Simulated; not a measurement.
## Trial inputs on MgO

The reference input for the program (plane-wave DFT with PAW):

```yaml
crystal:
  lattice:
    - [2.9380209034, 0.0, 0.0]
    - [-1.4690104517, 2.5444007392, 0.0]
    - [0.0, 0.0, 2.67968]
  atoms:
    - { symbol: Mg, position: [0.0, 0.0, 0.0] }
    - { symbol: O, position: [0.33333333, 0.66666667, 0.5] }
basis:
  ecutwfc: 420
kpoints:
  mp_grid: { grid: [6, 6, 6] }
hamiltonian:
  xc: pbe
scf:
  occupations: { method: gaussian, width: 0.1 }
output:
  forces: true
  stress: true
  eigenvalues: true
```

Command:

```bash
dft run input.yaml --threads 1 --pin off --max-ram 1331MiB --backend cpu --events-out ev --progress --plain --runs-dir out
```

The run converges in 6 SCF iterations on 28 irreducible k-points: pressure -0.04 GPa, gap on the sampled k-points 3.02 eV.

These settings were drawn at random to show what each does; none of the numbers is a converged property of the crystal. Each trial's input is given as a difference from the reference's; energies are extrapolated to zero smearing where there is one, and pressure is positive in compression. Charged cells sit in a uniform background, and their pressures hang on that convention.

Question: Trial 1:

```diff
 kpoints:
-  mp_grid: { grid: [6, 6, 6] }
+  mp_grid: { grid: [5, 7, 2], shift: [0.5, 0.5, 0.5] }
 hamiltonian:
-  xc: pbe
+  xc: pbesol
```

What does the program give?

Answer: The run converges in 6 SCF iterations on 18 irreducible k-points: pressure -5.84 GPa, gap on the sampled k-points 6.04 eV. It warns that the mesh lowers the symmetry.

Question: Trial 2:

```diff
 basis:
-  ecutwfc: 420
+  ecutwfc: "39 Ry"
 hamiltonian:
+  hubbard: { sites: [{ species: O, l: p, u_eff: 6.8 }] }
 scf:
-  occupations: { method: gaussian, width: 0.1 }
+  occupations: { method: fixed }
```

What happens?

Answer: The run converges in 8 SCF iterations on 28 irreducible k-points: pressure -6.95 GPa, gap on the sampled k-points 5.41 eV. Under a U the state reached may not be the lowest.

Question: Trial 3 (volume scaled):

```diff
 crystal:
   lattice:
-    - [2.9380209034, 0.0, 0.0]
-    - [-1.4690104517, 2.5444007392, 0.0]
-    - [0.0, 0.0, 2.67968]
+    - [3.1221130894, 0.0, 0.0]
+    - [-1.5610565447, 2.7038292489, 0.0]
+    - [0.0, 0.0, 2.8475849147]
 basis:
-  ecutwfc: 420
+  ecutwfc: "38 Ry"
 scf:
+  n_extra_bands: 5
+  max_iter: 300
```

What does the program give?

Answer: The run converges in 6 SCF iterations on 28 irreducible k-points: energy 124 meV per atom above the reference, pressure -17.33 GPa, gap on the sampled k-points 1.80 eV.

Question: Trial 4 (volume scaled):

```diff
 crystal:
   lattice:
-    - [2.9380209034, 0.0, 0.0]
-    - [-1.4690104517, 2.5444007392, 0.0]
-    - [0.0, 0.0, 2.67968]
+    - [2.9956437857, 0.0, 0.0]
+    - [-1.4978218928, 2.5943036191, 0.0]
+    - [0.0, 0.0, 2.732236088]
+total_charge: 2
```

How does this run end?

Answer: The run converges in 9 SCF iterations on 28 irreducible k-points: pressure 82.25 GPa (with the neutralising background of the charged cell), no gap.

Question: Trial 5:

```diff
+total_charge: -0.5
 hamiltonian:
-  xc: pbe
+  xc: revpbe
 scf:
+  eigensolver: { kind: davidson }
+  max_iter: 66
```

What does the program give?

Answer: The run converges in 6 SCF iterations on 28 irreducible k-points: pressure 5.88 GPa (with the neutralising background of the charged cell), no gap.

Question: Trial 6:

```diff
 scf:
-  occupations: { method: gaussian, width: 0.1 }
+  occupations: { method: fixed }
```

How does this run end?

Answer: The run converges in 6 SCF iterations on 28 irreducible k-points: the reference's energy to 0.01 meV per atom, pressure -0.04 GPa, gap on the sampled k-points 3.02 eV.

Question: Trial 7:

```diff
 basis:
+  ecutrho_ratio: 2
 scf:
+  eigensolver: { real_solve: false }
+  max_iter: 96
+accuracy: medium
```

What does the program give?

Answer: The run converges in 6 SCF iterations on 28 irreducible k-points: energy 1.99 meV per atom below the reference, pressure 0.43 GPa, gap on the sampled k-points 3.02 eV. It warns that the density cutoff lies under the recommended one.

Question: Trial 8:

```diff
+total_charge: 1
 kpoints:
-  mp_grid: { grid: [6, 6, 6] }
+  mp_grid: { grid: [3, 3, 2] }
 scf:
-  occupations: { method: gaussian, width: 0.1 }
+  occupations: { method: fermi_dirac, width: "0.01 Ry" }
```

What does the program give?

Answer: The run converges in 8 SCF iterations on 6 irreducible k-points: pressure 46.53 GPa (with the neutralising background of the charged cell), no gap.

Question: Trial 9:

```diff
 basis:
+  ecutrho_ratio: 6
 hamiltonian:
-  xc: pbe
+  xc: pbesol
+  hubbard: { sites: [{ species: O, l: p, u_eff: 3.9 }], projectors: atomic }
```

How does this run end?

Answer: The run converges in 7 SCF iterations on 28 irreducible k-points: pressure -7.55 GPa, gap on the sampled k-points 4.15 eV.

Question: Trial 10:

```diff
 basis:
-  ecutwfc: 420
+  ecutwfc: 250
 kpoints:
+  band_path: { path: [[0, 0, 0], [0.5, 0, 0], [0.5, 0.5, 0.5]], npoints: 8 }
 scf:
+  max_iter: 80
+  convergence: { dr2_threshold: "1e-6 eV" }
```

What happens?

Answer: The run converges in 6 SCF iterations on 28 irreducible k-points: energy 1.01 eV per atom above the reference, pressure -0.26 GPa (unreliable at so low a cutoff), gap on the sampled k-points 2.94 eV. It warns that the cutoff lies under the recommended one, 420 eV for these potentials; that the SCF threshold is loose for the forces; that the SCF threshold is loose for the stress.

Question: Trial 11:

```diff
 hamiltonian:
-  xc: pbe
+  xc: lda
+  hubbard: { sites: [{ species: O, l: p, u_eff: 3.4 }] }
```

What does the program give?

Answer: The run converges in 7 SCF iterations on 28 irreducible k-points: pressure -13.16 GPa, gap on the sampled k-points 4.06 eV.

Question: Trial 12:

```diff
 basis:
-  ecutwfc: 420
+  ecutwfc: -300
 scf:
+  max_iter: 58
```

What happens?

Answer: The program refuses the input:

```text
Error: invalid value for `basis.ecutwfc`: must be finite and > 0; got -300 eV
```

Wall-clock times with 2 atoms in the input, where recorded: PBEsol single point, 2.1 s; PBE single point (7 runs), 1.3 to 4.5 s each; PBEsol+U single point, 3.2 s; revPBE single point, 3.5 s; LDA+U single point, 4.3 s; PBE+U single point, 5.2 s. They ran on one thread (processor not recorded). This isn't a like-for-like benchmark. The program was a development build.
